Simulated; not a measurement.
The system is EuNiGe3.

```xyz
5
Lattice="-2.1658 2.1658 4.9065 2.1658 -2.1658 4.9065 2.1658 2.1658 -4.9065" Properties=species:S:1:pos:R:3 pbc="T T T"
Eu    0.0000    0.0000    0.0160
Ge    0.0000    0.0000    5.7228
Ge    0.0000    2.1658    2.4275
Ge    2.1658    0.0000    2.4275
Ni    0.0000    0.0000    3.3947
```

The cell is a database's computed one.

Base run:

```yaml
Program: an electronic-structure code
Functional: PBEsol
Potentials_or_basis: built-in PAW
Cutoff: "420 eV (not typed: the program's choice for these potentials)"
k_mesh: 7 × 7 × 7
Occupations: fermi-dirac, width 0.05 eV
Spin: non-collinear spin, ferromagnetic start, spin-orbit coupling
Starting_moments: "[[0.0, 0.0, 7.0], [0.0, 0.0, 0.0], [0.0, 0.0, 0.0], [0.0, 0.0, 0.0], [0.0, 0.0, 1.0]] μB"
```

Its results: band gap on the k mesh none (metal or under the smearing width); pressure -2.8 GPa; net moment 6.66 μB per cell; largest force 0.177 eV/Å.

The run is repeated on the same cell with these changes: functional from PBEsol to LDA. What comes out?

Band gap on the k mesh none (metal or under the smearing width); pressure -5.7 GPa; net moment 6.65 μB per cell; largest force 0.239 eV/Å.

LDA binds more tightly than PBEsol, so the same cell stands under less pressure.

Caveats: without U or exact exchange the f levels are misplaced, which can close gaps and shift moments and volumes; the PAW data sets come from PBE, with cores solved anew for the run's functional, which leaves a small shift of forces and pressure; the thresholds are loose for stress.

Wall times with 5 atoms in the input: PBEsol band structure with spin-orbit coupling, 1.7 min; LDA band structure with spin-orbit coupling, 2 min. They ran on 2 threads of AMD EPYC 9R45 (Zen 5). Launch command: `dft run input.yaml --threads 2 --pin off --max-ram 5632MiB --backend cpu --events-out ev --progress --plain --runs-dir out`. The times give a sense of scale, and aren't a controlled comparison. The hosts were shared, and the program was a development build.
